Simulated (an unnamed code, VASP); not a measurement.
## LiCl in two plane-wave programs

Aim: how closely do two programs agree when they are given the same cell, functional and k mesh? The cell is taken from a series of runs on this material, whose earlier steps may have relaxed, scaled, displaced or heated it; both programs get it as it stands.

Calculated with the unnamed code; plane waves, with VASP 6.6.1 beside it; PBEsol.

### Step 1. The starting structure

It takes space group Fm-3m (No. 225, cubic). Conventional cell: a = 5.143 Å, b = 5.143 Å, c = 5.143 Å, α = 90.00°, β = 90.00°, γ = 90.00°. Nearest to Li lie 6 Cl at 2.57 Å. Nearest to Cl lie 6 Li at 2.57 Å. Farther neighbours and most contacts between anions are not listed.

Coordinates:

```
Li Cl
1.0
     0.00000    2.57150    2.57150
     2.57150    0.00000    2.57150
     2.57150    2.57150    0.00000
Li Cl
1 1
Direct
  0.00000 0.00000 0.00000
  0.50000 0.50000 0.50000
```

### Step 2. VASP: single point, PBEsol

With cell and atoms fixed, the geometry can't cause a difference; cores, projectors, grids and the points listed under the comparison can.

Lines of VASP's logs that name or quote its potential files are left out.

Contents of INCAR:

```
SYSTEM = LiCl
ALGO = Normal ; EDIFF = 1E-6
ENCUT = 520 ; GGA = PS
ISIF = 2 ; ISMEAR = 0
LASPH = .TRUE. ; LCHARG = .TRUE.
LELF = .TRUE. ; LREAL = .FALSE.
LVHAR = .TRUE. ; LWAVE = .FALSE.
NBANDS = 12 ; NELM = 100
PREC = Accurate ; SIGMA = 0.01
```

Contents of POSCAR:

```
LiCl
1.0
    0.0000000000      2.5715000000      2.5715000000
    2.5715000000      0.0000000000      2.5715000000
    2.5715000000      2.5715000000      0.0000000000
Li Cl
1 1
Direct
    0.0000000000      0.0000000000      0.0000000000
    0.5000000000      0.5000000000      0.5000000000
```

Contents of KPOINTS:

```
k-points
0
G
  8 8 8
  0 0 0
```

Potentials, in the order of the species: Li_sv and Cl (PBE family, release 64).

Command:

```sh
> mpirun -np 1 vasp_std > vasp.out
```

Numbers of over 12 decimals in the logs are rounded to 6 here.

Log:

```text
[banner, memory and clock lines left out]
POSCAR found type information on POSCAR LiCl
 POSCAR found :  2 types and       2 ions
|                                                                             |
|                                                                             |
|     You enforced a specific xc type in the INCAR file but a different       |
|     [... a line on the potential file left out ...]
|     I HOPE YOU KNOW WHAT YOU ARE DOING!                                     |
|                                                                             |

 LDA part: xc-table for (Slater+PW92), standard interpolation
 POSCAR, INCAR and KPOINTS ok, starting setup
 FFT: planning ... GRIDC
 FFT: planning ... GRID_SOFT
 FFT: planning ... GRID
 WAVECAR not read
 entering main loop
N       E                     dE             d eps       ncg     rms          rms(c)
DAV:   1     0.406655996085E+02    0.40666E+02   -0.42415E+03   696   0.767E+02
DAV:   2    -0.514783553038E+01   -0.45813E+02   -0.44061E+02   856   0.142E+02
DAV:   3    -0.762581355622E+01   -0.24780E+01   -0.24714E+01   928   0.342E+01
DAV:   4    -0.768656121862E+01   -0.60748E-01   -0.60734E-01   944   0.550E+00
DAV:   5    -0.768751001021E+01   -0.94879E-03   -0.94879E-03   952   0.592E-01    0.227E+00
DAV:   6    -0.763093398511E+01    0.56576E-01   -0.11149E-01   880   0.154E+00    0.153E+00
DAV:   7    -0.763014313133E+01    0.79085E-03   -0.34553E-02  1096   0.982E-01    0.754E-01
DAV:   8    -0.763217482607E+01   -0.20317E-02   -0.36100E-03   820   0.423E-01    0.115E-01
DAV:   9    -0.763216100932E+01    0.13817E-04   -0.16612E-04   896   0.899E-02    0.404E-02
DAV:  10    -0.763218861958E+01   -0.27610E-04   -0.54110E-05   808   0.506E-02    0.319E-02
DAV:  11    -0.763218964683E+01   -0.10273E-05   -0.74130E-06   900   0.171E-02    0.259E-03
DAV:  12    -0.763218968990E+01   -0.43068E-07   -0.16122E-07   456   0.352E-03
   1 F= -.76321897E+01 E0= -.76321897E+01  d E =-.423945E-74
```

Parts of OUTCAR (step 2):

```text
 ion  position               nearest neighbor table
   1  0.000  0.000  0.000-   2 2.57   2 2.57   2 2.57   2 2.57   2 2.57   2 2.57
   2  0.500  0.500  0.500-   1 2.57   1 2.57   1 2.57   1 2.57   1 2.57   1 2.57

----------------------------------------------------------------------------------------

  volume of cell :      34.0087

  direct lattice vectors                    reciprocal lattice vectors
     0.000000000  2.571500000  2.571500000    -0.194439043  0.194439043  0.194439043
     2.571500000  0.000000000  2.571500000     0.194439043 -0.194439043  0.194439043
     2.571500000  2.571500000  0.000000000     0.194439043  0.194439043 -0.194439043

 Following reciprocal coordinates:
            Coordinates               Weight
  0.000000  0.000000  0.000000      1.000000
  0.125000  0.000000  0.000000      8.000000
  0.250000  0.000000  0.000000      8.000000
  0.375000  0.000000  0.000000      8.000000
  0.500000  0.000000  0.000000      4.000000
  0.125000  0.125000  0.000000      6.000000
  0.250000  0.125000  0.000000     24.000000
  0.375000  0.125000  0.000000     24.000000
  0.500000  0.125000  0.000000     24.000000
 -0.375000  0.125000  0.000000     24.000000
 -0.250000  0.125000  0.000000     24.000000
 -0.125000  0.125000  0.000000     12.000000
  0.250000  0.250000  0.000000      6.000000
  0.375000  0.250000  0.000000     24.000000
  0.500000  0.250000  0.000000     24.000000
 -0.375000  0.250000  0.000000     24.000000
 -0.250000  0.250000  0.000000     12.000000
  0.375000  0.375000  0.000000      6.000000
  0.500000  0.375000  0.000000     24.000000
 -0.375000  0.375000  0.000000     12.000000
  0.500000  0.500000  0.000000      3.000000
  0.375000  0.250000  0.125000     24.000000
  0.500000  0.250000  0.125000     48.000000
 -0.375000  0.250000  0.125000     24.000000
 [... further k-points ...]
   k-points           NKPTS =     29   k-points in BZ     NKDIM =     29   number of bands    NBANDS=     12
   number of dos      NEDOS =    301   number of ions     NIONS =      2
[...]
band No.  band energies     occupation
      1     -42.3498      2.00000
      2     -12.2849      2.00000
      3      -2.2382      2.00000
      4      -0.1899      2.00000
      5       0.0734      2.00000
      6       7.6582      0.00000
      7       9.7387      0.00000
      8      10.3514      0.00000
      9      12.6059      0.00000
     10      15.9844      0.00000
     11      17.6937      0.00000
     12      18.4292      0.00000

 k-point    10 :      -0.3750    0.1250    0.0000
  band No.  band energies     occupation
      1     -42.3499      2.00000
      2     -12.3170      2.00000
      3      -2.1176      2.00000
      4      -0.2842      2.00000
      5       0.2048      2.00000
      6       7.6955      0.00000
      7      10.0327      0.00000
      8      10.1851      0.00000
      9      12.3839      0.00000
     10      15.8989      0.00000
     11      16.8926      0.00000
     12      18.0861      0.00000

 k-point    11 :      -0.2500    0.1250    0.0000
  band No.  band energies     occupation
      1     -42.3507      2.00000
      2     -12.4941      2.00000
      3      -1.4432      2.00000
      4      -0.2067      2.00000
      5       0.3671      2.00000
      6       7.9475      0.00000
      7      10.5544      0.00000
      8      10.5970      0.00000
      9      11.3287      0.00000
     10      14.0466      0.00000
     11      16.1544      0.00000
     12      16.8302      0.00000

 k-point    12 :      -0.1250    0.1250    0.0000
  band No.  band energies     occupation
      1     -42.3517      2.00000
      2     -12.6972      2.00000
      3      -0.5806      2.00000
      4       0.0772      2.00000
      5       0.4656      2.00000
      6       7.6258      0.00000
      7      10.8003      0.00000
      8      11.5572      0.00000
      9      11.6935      0.00000
     10      12.9121      0.00000
     11      14.9189      0.00000
     12      15.7438      0.00000

 [... further k-points ...]

------------------------ aborting loop because EDIFF is reached ----------------------------------------

  FORCE on cell =-STRESS in cart. coord.  units (eV):
  Direction    XX          YY          ZZ          XY          YZ          ZX
  --------------------------------------------------------------------------------------
  augment    -0.96375    -0.96375    -0.96375     0.00007     0.00007     0.00007
  -------------------------------------------------------------------------------------
  Total       -0.3280262     -0.3280262     -0.3280262     -0.0000000      0.0000000      0.0000000
  in kB      -15.4535934    -15.4535934    -15.4535934     -0.0000000      0.0000000      0.0000000
  external PRESSURE =     -15.4535934 kB  Pullay stress =       0.0000000 kB

 VOLUME and BASIS-vectors are now :
 -----------------------------------------------------------------------------
  energy-cutoff  :      520.00
  volume of cell :       34.01
      direct lattice vectors                 reciprocal lattice vectors
     0.000000000  2.571500000  2.571500000    -0.194439043  0.194439043  0.194439043
     2.571500000  0.000000000  2.571500000     0.194439043 -0.194439043  0.194439043
     2.571500000  2.571500000  0.000000000     0.194439043  0.194439043 -0.194439043

 POSITION                                       TOTAL-FORCE (eV/Angst)
 -----------------------------------------------------------------------------------
      0.00000      0.00000      0.00000         0.000000      0.000000      0.000000
      2.57150      2.57150      2.57150        -0.000000      0.000000     -0.000000
 -----------------------------------------------------------------------------------
    total drift:                                0.000000      0.000000      0.000000

  FREE ENERGIE OF THE ION-ELECTRON SYSTEM (eV)
  ---------------------------------------------------
  free  energy   TOTEN  =        -7.6321896899 eV

  energy  without entropy=       -7.6321896899  energy(sigma->0) =       -7.63218969

[... 12 further parts left out ...]
```

The run ends at a pressure of -1.55 GPa.

### Step 3. The unnamed code: single point, PBEsol

The unnamed code runs on its PAW soft_1 files.

The same cell, functional and mesh now go to the unnamed code, which takes its cutoff from its data sets.

Contents of input.yaml:

```yaml
crystal:
  lattice:
    - [0.0, 2.5715, 2.5715]
    - [2.5715, 0.0, 2.5715]
    - [2.5715, 2.5715, 0.0]
  atoms:
    - { symbol: Li, position: [0.0, 0.0, 0.0] }
    - { symbol: Cl, position: [0.5, 0.5, 0.5] }
kpoints:
  mp_grid: { grid: [8, 8, 8] }
  band_path:
    path:
      - [[0.0, 0.0, 0.0], [0.5, 0.0, 0.5], [0.5, 0.25, 0.75], [0.375, 0.375, 0.75], [0.0, 0.0, 0.0], [0.5, 0.5, 0.5], [0.625, 0.25, 0.625], [0.5, 0.25, 0.75], [0.5, 0.5, 0.5], [0.375, 0.375, 0.75]]
      - [[0.625, 0.25, 0.625], [0.5, 0.0, 0.5]]
    npoints: 6
scf:
  occupations: { method: fixed }
  n_extra_bands: 6
hamiltonian:
  xc: pbesol
  pseudopotentials: { kind: paw, paw: { folder: soft_1 }, xc_functional: pbe }
output:
  optics:
    e_range: [0, 14]
    de: 0.025
    sigma: 0.1
    nscf_kmesh: { grid: [12, 12, 12] }
    kdotp_interpolation: "on"
    bands: { spectra_wanted_up_to: 14 }
  write_bands: true
```

Command:

```sh
> dft run input.yaml --threads 4 --pin off --max-ram 8192MiB --backend cpu --events-out ev --progress --plain --runs-dir out
```

Log:

```text
scf.n_extra_bands = 6 over 5 filled bands (N_el = 10.0): the run solves 11 bands
Engine: dft, x86_64-unknown-linux-gnu
Pseudopotentials: kind: paw
Pseudopotential: Li, paw, valence charge 3, recommended cutoff 420 eV (normal), soft_1/Li.paw
Pseudopotential: Cl, paw, valence charge 7, recommended cutoff 420 eV (normal), soft_1/Cl.paw
Functional definition: PBEsol
  exchange = pbesol_x
  correlation = pbesol_c
Crystal: 2 atoms, lattice volume = 34.009 Å³
Basis set: ecut = 420 eV, 645 PW (Γ)
Bands: 11, of which v1, the nominal top of the filled ones, is band 5 counted from 1 (4 counted from 0)
Symmetry: 48 space group operations
Space group: Fm-3m (ITA 225), of the structure as read, at distance tolerance 3.2e-5 Å
k-points: 29 of 512
Non-local potential: Li, projectors of the file, l = 0: 3, l = 1: 2, l = 2: 1
Non-local potential: Cl, projectors of the file, l = 0: 2, l = 1: 2, l = 2: 1
PAW form: soft (Blöchl's): semilocal exchange-correlation on the pseudo side does not see the compensation charge
PAW frozen core: Cl, regenerated for the run's functional, and the local potential with it (the file was generated under x = pbe(κ = 0.804, μ = 0.219515), c = pbe(β = 0.066725))
PAW one-centre angular grid: Li, 110 points (default); XC on 64 Gauss nodes
PAW one-centre angular grid: Cl, 110 points (default); XC on 64 Gauss nodes
Initial density: superposition of atomic densities (chi_scale 0.1, normalization cell, long waves kept (reshape's long-wave potential 0.00 eV rms))
Initial wavefunctions: pseudopotential atomic-orbital guess
Functional: x = pbesol(κ = 0.804, μ = 0.123457), c = pbesol(β = 0.046)
SCF iter   1: F=—  HF=-1267.466235 eV  |F-HF|=—  |Δ(HF+E_count)|=         —  Δρ=2.80e-2  dr2=1.96e-1  ethr=3.10e-3  ⟨swp⟩=5.4  Hψ=1892  notcnv=0  defer=99
preconditioner: auto → none  [insulator: Δε(μ)=5.679 eV  Ē_g=15.412 eV  n_scr=8 (ndim 8)  ℏωp=18.0 eV  f_vac=0.000  ε∞_Penn≈2.4]
SCF iter   2: F=—  HF=-1267.467913 eV  |F-HF|=—  |Δ(HF+E_count)|=   1.68e-3  Δρ=1.30e-2  dr2=3.83e-2  ethr=1.96e-3  ⟨swp⟩=2.1  Hψ=623  notcnv=0  defer=105
SCF iter   3: F=—  HF=-1267.474372 eV  |F-HF|=—  |Δ(HF+E_count)|=   6.46e-3  Δρ=2.19e-3  dr2=1.12e-3  ethr=3.83e-4  ⟨swp⟩=3.2  Hψ=480  notcnv=0  defer=108
SCF iter   4: F=—  HF=-1267.474583 eV  |F-HF|=—  |Δ(HF+E_count)|=   2.11e-4  Δρ=3.54e-4  dr2=5.20e-5  ethr=1.12e-5  ⟨swp⟩=3.2  Hψ=465  notcnv=0  defer=111
SCF iter   5: F=—  HF=-1267.474614 eV  |F-HF|=—  |Δ(HF+E_count)|=   3.04e-5  Δρ=9.58e-5  dr2=4.32e-6  ethr=5.20e-7  ⟨swp⟩=2.0  Hψ=391  notcnv=0  defer=108
SCF iter   6: F=—  HF=-1267.474612 eV  |F-HF|=—  |Δ(HF+E_count)|=   1.47e-6  Δρ=1.48e-5  dr2=9.70e-8  ethr=4.32e-8  ⟨swp⟩=2.2  Hψ=365  notcnv=0  defer=46
SCF iter   7: F=—  HF=-1267.474612 eV  |F-HF|=—  |Δ(HF+E_count)|=   6.17e-7  Δρ=9.57e-7  dr2=3.90e-10  ethr=9.70e-10  ⟨swp⟩=2.3  Hψ=421  notcnv=0  defer=46
SCF iter   8: F=—  HF=-1267.474612 eV  |F-HF|=—  |Δ(HF+E_count)|=  5.82e-11  Δρ=1.72e-7  dr2=1.35e-11  ethr=3.90e-12  ⟨swp⟩=2.1  Hψ=371  notcnv=0  defer=46
SCF iter   9: F=-1267.474612 eV  HF=-1267.474612 eV  |F-HF|=2.27e-13  |Δ(HF+E_count)|=  4.09e-12  Δρ=2.96e-9  dr2=3.05e-15  ethr=1.00e-12  ⟨swp⟩=8.6  Hψ=1594  notcnv=0
SCF 1 converged in 9 iterations: F = -1267.474612 eV  dr2 = 3.05e-15
  greatest PAW one-centre occupation: 0.999 electrons in one spin orbital (limit 2), on the Li atom at site 0 (counted from 0), in its partial waves of l = 0
NSCF: frozen V_eff on 62 k-points
NSCF: frozen V_eff on 72 k-points
[...]
output.optics: what the bands over the 16 summed would add to eps1, eps2 and the energy-loss function is held between a lower and an upper bound (6 Lanczos steps). eps1, eps2 and their loss function (loss_summed_bands) are given on every row as the summed bands alone make them. Along an axis, on a row where the two bounds hold the loss function to about 1 % of the greater of itself and 0.5 % of |1/eps|, its cell (loss_completed) is given, with the completed eps1 and eps2 that it is formed of (a cell that is left empty reads nan in the table and null in the record). The two bounds hold it so along every axis on all 561 rows up to 14.000 eV. [rest of the remark cut]
SCF converged after 9 iterations
Free energy (F): -1267.474612 eV
Harris-Foulkes:  -1267.474612 eV  (|F-HF|=2.27e-13)
Internal energy: -1267.474612 eV  (E = F + TS)
E sigma→0 (E₀):  -1267.474612 eV
Fermi energy:    1.566744 eV
--- Per-component energies (eV) ---
  E_band       = -103.327213
  E_kinetic    = 169.178002
  E_local      = -328.102165  (includes V_loc(G=0)·N_el)
  E_nonlocal   = 11.987671
  E_hartree    = 95.820465
  E_xc         = -115.746569
  E_vxc        = -128.219860  (∫ρ·V_xc dr)
  E_paw        = -664.346582  (= ΣΔE_a)
  E_vpaw       = -19.812156  (= ΣTr[D̂ρ^β])
  E_aug_tail   = 0.000365  (compensation charges beyond the density's cutoff)
  E_ewald      = -436.344230
  E_core_change = 0.078432  (= ΣΔE_core)
  E_smearing   = -0.000000  (= −TS)
  E_closure    = -0.000000  (closes the sum)
  Σ components = -1267.474612   (vs F -1267.474612, Δ=0.00e0)
--- Band table (eV; the first three rows and the last of 29) ---
  k-point 0: bands = [... 1 lower, -11.7972, 1.5667, 1.5667, 1.5667, 7.6528, 13.2121, 13.2121, 13.2121, ... 2 higher]
  k-point 1: bands = [... 1 lower, -11.7217, 1.0308, 1.5254, 1.5254, 8.1230, 12.4550, 13.1443, 13.1443, ... 2 higher]
  k-point 2: bands = [... 1 lower, -11.5293, -0.0339, 1.4310, 1.4310, 8.5614, 12.0575, 12.0575, 12.2956, ... 2 higher]
  k-point 28: bands = [... 1 lower, -10.9915, -0.5734, -0.5734, 0.4973, 10.9249, 11.5270, 11.7567, 11.7567, ... 2 higher]
```

It took 2 s on 4 threads of Intel Xeon Platinum 8559C (Emerald Rapids), shared host; peak memory 0.61 GiB.

Reading the cycles: dr2 is the Hartree energy of the density residual (eV), the measure of convergence; HF is the Harris–Foulkes estimate of the energy, which meets the free energy F at convergence.

### Step 4. Side by side

Known differences besides the potentials themselves: fixed occupations in the unnamed code, narrow Gaussian smearing in VASP; the cutoff is 420 eV in the unnamed code and 520 eV in VASP; the unnamed code makes its cores anew for this functional, VASP keeps those of its PBE data sets. Total energies have different zeros and are not compared.

Compared:

| quantity | unnamed code | VASP | difference |
| --- | --- | --- | --- |
| gap on the k mesh (eV) | 6.086 | 6.092 | -0.006 |

A gap on the mesh is an upper bound, since the band edges may lie between its points.

### Step 5. Summary of results

| Quantity | Value |
| --- | --- |
| difference in gap on the k mesh (single point, PBEsol) | -0.0062 eV |

What this shows: The difference in gap on the k mesh is -0.0062 eV (single point, PBEsol), within the 0.08 eV picked in this series as the mark of a large difference. Such differences can come from data sets, numerical settings and the points named under the comparisons, not from the functional's error against experiment.

[Lines on the potential files, build, host, timing and source positions are cut from VASP's logs without a mark.]

[Logs are printed without paths, hosts, clocks, repeated set-up lines and the standing remarks that a program may print on its own settings, such as how far it seeks lower states.]

[Hosts, paths, dates, database ids (printed as entryN), source tags and the programs' standing remarks are cut or masked in the printed files.]

[VASP runs that did not converge can be left out without a line of their own.]
